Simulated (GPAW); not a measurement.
# NbRu (C2/m) in GPAW: settings compared

Aim: see how the results for NbRu move with the level of theory and the settings. Levels: PBEsol, PBEsol+D3, PBEsol+D3(BJ), PBEsol+D3(BJ)+ATM, PBEsol+D4. Tasks: relaxation of cell and atoms.

All numbers are computed with GPAW 26.7.0; they aren't measurements. Logs are shortened: lines on timing, memory, paths and dates and some standing lists are left out, and cuts for length are marked. The log counts tension as positive stress, the text compression.

### 1 The structure

Symmetry: C2/m, No. 12, monoclinic system. Conventional cell: a = 4.658 Å, b = 3.274 Å, c = 4.237 Å, α = 90.00°, β = 90.20°, γ = 90.00°. Around Ru (site symmetry 2/m) lie 4 Nb at 2.68 Å and 4 Ru at 2.85 Å. Nb (site symmetry 2/m) has 4 Ru at 2.68 Å and 4 Nb at 2.85 Å as nearest neighbours.

The cell comes from a database or a generator and needn't be the stable form of this composition.

### 2 Relaxation of cell and atoms, PBEsol

run.py

```python
from ase import Atoms
from ase.filters import FrechetCellFilter
from ase.io import write
from ase.optimize import BFGS
from gpaw import GPAW, PW, setup_paths

setup_paths.insert(0, '.')

atoms = Atoms(['Ru', 'Nb'],
              cell=[[2.328933252, -1.637125, 0.0],
                    [2.328933252, 1.637125, 0.0],
                    [-0.0144865691, 0.0, 4.2370870204]],
              scaled_positions=[[0.5, 0.5, 0.5],
                                [0.0, 0.0, 0.0]],
              pbc=True)

calc = GPAW(mode=PW(600),
            xc='PBEsol',
            kpts={'size': (7, 7, 4), 'gamma': True},
            occupations={'name': 'fermi-dirac', 'width': 0.05},
            nbands=28,
            convergence={'density': 1e-05, 'forces': 0.0001},
            maxiter=150,
            txt='gpaw.txt')
atoms.calc = calc
opt = BFGS(FrechetCellFilter(atoms), trajectory='relax.traj', logfile='-')
done = opt.run(fmax=0.02, steps=60)
calc.write('gs.gpw')
write('result.traj', atoms)
print('Converged:', done)
print('Cell:', atoms.cell.cellpar().round(4))
print('Volume:', round(atoms.get_volume(), 4))
print(atoms.get_scaled_positions().round(5))
```

Potentials or basis: PAW data sets generated in the run's folder for this functional, pw.

Command:

```
$ gpaw-setup -f PBEsol Nb Ru
$ OMP_NUM_THREADS=1 python run.py
```

gpaw.txt:

```text
__  _  _
 | _ |_)|_||  |
 |__||  | ||/\| - 26.7.0

Input parameters:
  mode=PW(ecut=600.0),
  convergence={'density': 1e-05, 'forces': 0.0001},
  kpts=MonkhorstPack(size=(7, 7, 4), gamma=True),
  maxiter=150,
  nbands=28,
  occupations=Occupations(name='fermi-dirac', width=0.05),
  xc=XC(name='PBEsol')

Diagonalizing LCAO Hamiltonian
Converting LCAO to pw mode

             Ru

       Nb

Atoms  # Å, Bohr magnetons
|   | symbol |        x |        y |        z |    initial magnetic moments |
|---|--------|----------|----------|----------|-----------------------------|
| 0 |     Ru | 2.321690 | 0.000000 | 2.118544 | ( 0.0000,  0.0000,  0.0000) |
| 1 |     Nb | 0.000000 | 0.000000 | 0.000000 | ( 0.0000,  0.0000,  0.0000) |

Unit cell  # Å
| periodic |         x |         y |        z |  lengths |    angles |
|----------|-----------|-----------|----------|----------|-----------|
|      yes |  2.328933 | -1.637125 | 0.000000 | 2.846772 | 90.160259 |
|      yes |  2.328933 |  1.637125 | 0.000000 | 2.846772 | 90.160259 |
|      yes | -0.014487 |  0.000000 | 4.237087 | 4.237112 | 70.210647 |

Number of symmetries: 4
Symmetry operations  # r_c * U_cc + t_c -> r_c
|   | kind |            matrix            |
|---|------|------------------------------|
| 0 |  E   |  1, 0, 0,  0, 1, 0,  0, 0, 1 |
| 1 |  σ   |  0, 1, 0,  1, 0, 0,  0, 0, 1 |
| 2 |  C2  |  0,-1, 0, -1, 0, 0,  0, 0,-1 |
| 3 |  i   | -1, 0, 0,  0,-1, 0,  0, 0,-1 |
[... 203 lines left out ...]
Forces  # eV/Ang
|       x |       y |       z |
|---------|---------|---------|
| 0.00000 | 0.00000 | 0.00000 |  # Ru   0
| 0.00000 | 0.00000 | 0.00000 |  # Nb   1

Interpolating wave functions to new cell

            Ru

       Nb

Atoms  # Å, Bohr magnetons
|   | symbol |        x |        y |        z |    initial magnetic moments |
|---|--------|----------|----------|----------|-----------------------------|
| 0 |     Ru | 2.300678 | 0.000000 | 2.104171 | ( 0.0000,  0.0000,  0.0000) |
| 1 |     Nb | 0.000000 | 0.000000 | 0.000000 | ( 0.0000,  0.0000,  0.0000) |

Unit cell  # Å
| periodic |         x |         y |        z |  lengths |    angles |
|----------|-----------|-----------|----------|----------|-----------|
|      yes |  2.307526 | -1.626395 | 0.000361 | 2.823090 | 90.145122 |
|      yes |  2.307526 |  1.626395 | 0.000361 | 2.823090 | 90.145122 |
|      yes | -0.013697 |  0.000000 | 4.207620 | 4.207643 | 70.354040 |

Number of symmetries: 4
Symmetry operations  # r_c * U_cc + t_c -> r_c
|   | kind |            matrix            |
|---|------|------------------------------|
| 0 |  E   |  1, 0, 0,  0, 1, 0,  0, 0, 1 |
| 1 |  σ   |  0, 1, 0,  1, 0, 0,  0, 0, 1 |
| 2 |  C2  |  0,-1, 0, -1, 0, 0,  0, 0,-1 |
| 3 |  i   | -1, 0, 0,  0,-1, 0,  0, 0,-1 |
[... 202 lines left out ...]
Forces  # eV/Ang
|        x |       y |       z |
|----------|---------|---------|
| -0.00000 | 0.00000 | 0.00000 |  # Ru   0
|  0.00000 | 0.00000 | 0.00000 |  # Nb   1

Interpolating wave functions to new cell

            Ru

       Nb

Atoms  # Å, Bohr magnetons
|   | symbol |        x |         y |         z |    initial magnetic moments |
|---|--------|----------|-----------|-----------|-----------------------------|
| 0 |     Ru | 2.270057 | -0.000000 |  2.089638 | ( 0.0000,  0.0000,  0.0000) |
| 1 |     Nb | 0.000000 | -0.000000 | -0.000000 | ( 0.0000,  0.0000,  0.0000) |

Unit cell  # Å
| periodic |         x |         y |        z |  lengths |    angles |
|----------|-----------|-----------|----------|----------|-----------|
|      yes |  2.276107 | -1.614377 | 0.001131 | 2.790497 | 90.112157 |
|      yes |  2.276107 |  1.614377 | 0.001131 | 2.790497 | 90.112157 |
|      yes | -0.012100 |  0.000000 | 4.177015 | 4.177032 | 70.693940 |

Number of symmetries: 4
Symmetry operations  # r_c * U_cc + t_c -> r_c
|   | kind |            matrix            |
|---|------|------------------------------|
| 0 |  E   |  1, 0, 0,  0, 1, 0,  0, 0, 1 |
| 1 |  σ   |  0, 1, 0,  1, 0, 0,  0, 0, 1 |
| 2 |  C2  |  0,-1, 0, -1, 0, 0,  0, 0,-1 |
| 3 |  i   | -1, 0, 0,  0,-1, 0,  0, 0,-1 |
[... 135 lines left out ...]
SCF iterations
|iter     | |      energy | eigst |  dens |force |
|---------|-|-------------|-------|-------|------|
|iter:   1| |  -21.639952 | -1.21 |       |      |
|iter:   2| |  -21.608959 | -3.79 | -1.69 |      |
|iter:   3| |  -21.573931 | -3.61 | -1.80 |      |
|iter:   4| |  -21.562082 | -3.49 | -2.09 |      |
|iter:   5| |  -21.563206c| -5.11 | -2.75 |      |
|iter:   6| |  -21.564291c| -5.03 | -2.87 |      |
|iter:   7| |  -21.564311c| -6.67 | -3.74 |      |
|iter:   8| |  -21.564317c| -7.75c| -4.06 |      |
|iter:   9| |  -21.564317c| -8.01c| -4.67 |      |
|iter:  10| |  -21.564318c| -8.44c| -4.99 |      |
|iter:  11| |  -21.564318c| -9.47c| -5.96c|      |
|iter:  12| |  -21.564318c|-10.19c| -6.43c| -infc|

Converged in 12 steps
Energy contributions relative to reference atoms: (reference = -227030.650744)

Energy contributions:
  Kinetic:          -2.580911
  Coulomb:          -4.888193
  Zero:             -0.299551
  External:          0.000000
  Xc:              -13.782426
  Entropy:          -0.026472
  Spinorbit:         0.000000
  ----------------------------
  Free energy:     -21.577554
  Extrapolated:    -21.564318

dipole moment: (-16.650696, -0.000000, -15.327336)  # |e|*Ang

Fermi level: 12.814
Eigenvalues  # (at kpt = [0.000, 0.000, 0.000])
| band index |      eig [eV] | occ [0-2] |
|------------|---------------|-----------|
|          0 |       -59.818 |     2.000 |
|        ... |               |           |
|          7 |       -17.374 |     2.000 |
|          8 |         5.626 |     2.000 |
|          9 |         7.358 |     2.000 |
|         10 |         9.008 |     2.000 |
|         11 |        10.257 |     2.000 |
|         12 |        11.187 |     2.000 |
[... 23 lines left out ...]
Forces  # eV/Ang
|       x |       y |       z |
|---------|---------|---------|
| 0.00000 | 0.00000 | 0.00000 |  # Ru   0
| 0.00000 | 0.00000 | 0.00000 |  # Nb   1

Interpolating wave functions to new cell

            Ru

       Nb

Atoms  # Å, Bohr magnetons
|   | symbol |         x |         y |        z |    initial magnetic moments |
|---|--------|-----------|-----------|----------|-----------------------------|
| 0 |     Ru |  2.266330 | -0.000000 | 2.092818 | ( 0.0000,  0.0000,  0.0000) |
| 1 |     Nb | -0.000000 | -0.000000 | 0.000000 | ( 0.0000,  0.0000,  0.0000) |

Unit cell  # Å
| periodic |         x |         y |        z |  lengths |    angles |
|----------|-----------|-----------|----------|----------|-----------|
|      yes |  2.272099 | -1.615515 | 0.001424 | 2.787889 | 90.099545 |
|      yes |  2.272099 |  1.615515 | 0.001424 | 2.787889 | 90.099545 |
|      yes | -0.011539 |  0.000000 | 4.182787 | 4.182803 | 70.827392 |

Number of symmetries: 4
Symmetry operations  # r_c * U_cc + t_c -> r_c
|   | kind |            matrix            |
|---|------|------------------------------|
| 0 |  E   |  1, 0, 0,  0, 1, 0,  0, 0, 1 |
| 1 |  σ   |  0, 1, 0,  1, 0, 0,  0, 0, 1 |
| 2 |  C2  |  0,-1, 0, -1, 0, 0,  0, 0,-1 |
| 3 |  i   | -1, 0, 0,  0,-1, 0,  0, 0,-1 |
[... 200 lines left out ...]
Forces  # eV/Ang
|       x |       y |       z |
|---------|---------|---------|
| 0.00000 | 0.00000 | 0.00000 |  # Ru   0
| 0.00000 | 0.00000 | 0.00000 |  # Nb   1

Interpolating wave functions to new cell

            Ru

       Nb

Atoms  # Å, Bohr magnetons
|   | symbol |         x |         y |        z |    initial magnetic moments |
|---|--------|-----------|-----------|----------|-----------------------------|
| 0 |     Ru |  2.242611 | -0.000000 | 2.111418 | ( 0.0000,  0.0000,  0.0000) |
| 1 |     Nb | -0.000000 | -0.000000 | 0.000000 | ( 0.0000,  0.0000,  0.0000) |

Unit cell  # Å
| periodic |         x |         y |        z |  lengths |    angles |
|----------|-----------|-----------|----------|----------|-----------|
|      yes |  2.246609 | -1.620574 | 0.003279 | 2.770112 | 90.020296 |
|      yes |  2.246609 |  1.620574 | 0.003279 | 2.770112 | 90.020296 |
|      yes | -0.007996 |  0.000000 | 4.216278 | 4.216286 | 71.608972 |

Number of symmetries: 4
Symmetry operations  # r_c * U_cc + t_c -> r_c
|   | kind |            matrix            |
|---|------|------------------------------|
| 0 |  E   |  1, 0, 0,  0, 1, 0,  0, 0, 1 |
| 1 |  σ   |  0, 1, 0,  1, 0, 0,  0, 0, 1 |
| 2 |  C2  |  0,-1, 0, -1, 0, 0,  0, 0,-1 |
| 3 |  i   | -1, 0, 0,  0,-1, 0,  0, 0,-1 |
[... 369 lines left out ...]
SCF iterations
|iter     | |      energy | eigst |  dens |force |
|---------|-|-------------|-------|-------|------|
|iter:   1| |  -21.570004 | -2.60 |       |      |
|iter:   2| |  -21.569911 | -5.57 | -2.81 |      |
|iter:   3| |  -21.569717c| -5.74 | -2.88 |      |
|iter:   4| |  -21.569585c| -5.63 | -3.06 |      |
|iter:   5| |  -21.569578c| -6.87 | -3.48 |      |
|iter:   6| |  -21.569577c| -8.04c| -3.91 |      |
|iter:   7| |  -21.569577c| -7.91c| -4.14 |      |
|iter:   8| |  -21.569577c| -8.31c| -4.94 |      |
|iter:   9| |  -21.569577c| -9.26c| -5.57c|      |
|iter:  10| |  -21.569577c|-10.01c| -5.95c| -infc|

Converged in 10 steps
Energy contributions relative to reference atoms: (reference = -227030.650744)

Energy contributions:
  Kinetic:          -3.116998
  Coulomb:          -4.410233
  Zero:             -0.294162
  External:          0.000000
  Xc:              -13.734324
  Entropy:          -0.027720
  Spinorbit:         0.000000
  ----------------------------
  Free energy:     -21.583437
  Extrapolated:    -21.569577

dipole moment: (-16.418420, -0.000000, -15.512869)  # |e|*Ang

Fermi level: 12.797
Eigenvalues  # (at kpt = [0.000, 0.000, 0.000])
| band index |      eig [eV] | occ [0-2] |
|------------|---------------|-----------|
|          0 |       -59.819 |     2.000 |
|        ... |               |           |
|          7 |       -17.324 |     2.000 |
|          8 |         5.621 |     2.000 |
|          9 |         7.393 |     2.000 |
|         10 |         8.921 |     2.000 |
|         11 |        10.428 |     2.000 |
|         12 |        11.347 |     2.000 |
[... 1162 lines left out ...]
|          7 |       -17.270 |     2.000 |
|          8 |         5.634 |     2.000 |
|          9 |         7.444 |     2.000 |
|         10 |         9.060 |     2.000 |
|         11 |        10.568 |     2.000 |
|         12 |        11.247 |     2.000 |
[... 8 lines left out ...]
|         21 |        25.275 |     0.000 |
|         22 |        28.200 |     0.000 |
|        ... |               |           |
|         27 |        37.716 |     0.000 |

No gap
No difference between direct/indirect transitions

Stress tensor  # eV/Ang^3
|        x |         y |        z |
|----------|-----------|----------|
| 0.000177 |  0.000000 | 0.000202 |
| 0.000000 | -0.000132 | 0.000000 |
| 0.000202 |  0.000000 | 0.000133 |

Forces  # eV/Ang
|        x |       y |       z |
|----------|---------|---------|
| -0.00000 | 0.00000 | 0.00000 |  # Ru   0
|  0.00000 | 0.00000 | 0.00000 |  # Nb   1

# Writing to gs.gpw (mode='')
```

Wall time 3.7 min (1 thread of Arm Neoverse V2, shared host); peak memory 0.4 GiB.

Results:

```yaml
Free_energy: -21.5852 eV
Relaxed_volume: 15.33 Å³/atom
Relaxed_cell: a = 2.756 Å, b = 2.756 Å, c = 4.275 Å, α = 89.98°, β = 89.98°, γ = 70.74°
Space_group_after_relaxing_to_0.05_Å: Cmmm (No. 65)
Energy_gained_by_relaxing: 32.1 meV/atom
Ionic_steps: 11
Pressure_after_relaxing: 0.0 GPa
Band_gap_on_the_k_mesh: none (metal or under the smearing width)
```

Step by step:
| step | energy change (eV) | largest force (eV/Å) | pressure (GPa) | volume (Å³) |
| --- | --- | --- | --- | --- |
| 1 | 0.0000 | 0.0000 | -10.55 | 32.31 |
| 2 | -0.0384 | 0.0000 | -5.82 | 31.58 |
| 3 | -0.0559 | 0.0000 | 0.67 | 30.70 |
| 4 | -0.0572 | 0.0000 | 0.50 | 30.71 |
| 5 | -0.0610 | 0.0000 | -0.01 | 30.70 |
| 6 | -0.0611 | 0.0000 | -0.03 | 30.69 |
| 7 | -0.0612 | 0.0000 | -0.04 | 30.69 |
| 8 | -0.0618 | 0.0000 | -0.07 | 30.67 |
| 9 | -0.0626 | 0.0000 | -0.08 | 30.65 |
| 10 | -0.0634 | 0.0000 | -0.06 | 30.64 |
| 11 | -0.0641 | 0.0000 | -0.01 | 30.65 |

Final structure:
```cif
data_structure
_symmetry_space_group_name_H-M 'P 1'
_symmetry_Int_Tables_number 1
_cell_length_a 2.7558
_cell_length_b 2.7558
_cell_length_c 4.2753
_cell_angle_alpha 89.980
_cell_angle_beta 89.980
_cell_angle_gamma 70.743
_cell_volume 30.65
loop_
_atom_site_label
_atom_site_type_symbol
_atom_site_fract_x
_atom_site_fract_y
_atom_site_fract_z
_atom_site_occupancy
Ru1 Ru 0.50000 0.50000 0.50000 1
Nb1 Nb 0.00000 0.00000 0.00000 1
```

Caveat: the k mesh is coarse (spacing up to 0.37 Å⁻¹), so the values aren't converged; the real-space grid changes only in steps as the cell moves.

### 3 Relaxation of cell and atoms, PBEsol+D3

run.py, as its differences from that of step 2:

```diff
@@ -1,2 +1,3 @@
 from ase import Atoms
+from ase.calculators.mixing import SumCalculator
 from ase.filters import FrechetCellFilter
@@ -4,2 +5,3 @@
 from ase.optimize import BFGS
+from dftd3.ase import DFTD3
 from gpaw import GPAW, PW, setup_paths
@@ -24,3 +26,3 @@
             txt='gpaw.txt')
-atoms.calc = calc
+atoms.calc = SumCalculator([calc, DFTD3(method='pbesol', damping='d3zero')])
 opt = BFGS(FrechetCellFilter(atoms), trajectory='relax.traj', logfile='-')
```

Potentials or basis: PAW data sets generated in the run's folder for this functional, pw.

Command:

```
$ gpaw-setup -f PBEsol Nb Ru
$ OMP_NUM_THREADS=1 python run.py
```

Run time: 4 min. Hardware: 1 thread of Arm Neoverse V2, shared host; peak memory 0.39 GiB.

The run converged. Its results:

| Property | Result |
| --- | --- |
| Free energy | -22.5151 eV |
| Relaxed volume | 14.91 Å³/atom |
| Relaxed cell | a = 2.723 Å, b = 2.723 Å, c = 4.262 Å, α = 89.99°, β = 89.99°, γ = 70.71° |
| Space group after relaxing (to 0.05 Å) | Cmmm (No. 65) |
| Energy gained by relaxing | 71.8 meV/atom |
| Ionic steps | 12 |
| Pressure after relaxing | 0.0 GPa |
| Band gap on the k mesh | none (metal or under the smearing width) |
| Dispersion energy per atom | -0.474 eV |

Step by step:
```tsv
step	energy change (eV)	largest force (eV/Å)	pressure (GPa)	volume (Å³)
1	0.0000	0.0000	-16.10	32.31
2	-0.0890	0.0000	-9.23	31.21
3	-0.1286	0.0000	1.22	29.84
4	-0.1311	0.0000	0.45	29.91
5	-0.1383	0.0000	-0.95	29.99
6	-0.1393	0.0000	-0.51	29.91
7	-0.1397	0.0000	-0.06	29.84
8	-0.1404	0.0000	0.45	29.77
9	-0.1418	0.0000	0.98	29.70
10	-0.1428	0.0000	0.90	29.71
11	-0.1436	0.0000	0.27	29.79
12	-0.1436	0.0000	0.03	29.82
```

Final structure:
```
Ru Nb
1.0
     2.22046   -1.57535    0.00389
     2.22046    1.57535    0.00389
    -0.00668    0.00000    4.26210
Ru Nb
1 1
Direct
  0.50000 0.50000 0.50000
  0.00000 0.00000 0.00000
```

Levels at points of the mesh, in eV from the Fermi level:
| k point | band 11 | band 12 | band 13 | band 14 | band 15 | band 16 | band 17 | band 18 |
| --- | --- | --- | --- | --- | --- | --- | --- | --- |
| (0.00, 0.00, 0.00) | -3.91 | -2.27 | -1.65 | -1.02 | -0.09 | 0.50 | 2.34 | 3.07 |
| (0.00, 0.00, 0.50) | -3.45 | -2.13 | -1.77 | -0.79 | -0.65 | -0.60 | -0.20 | 2.35 |

Caveat: the k mesh is coarse (spacing up to 0.37 Å⁻¹), so the values aren't converged; the real-space grid changes only in steps as the cell moves; pairwise dispersion overbinds metals, which lowers pressure and volume.

[end of part 1 of 2]
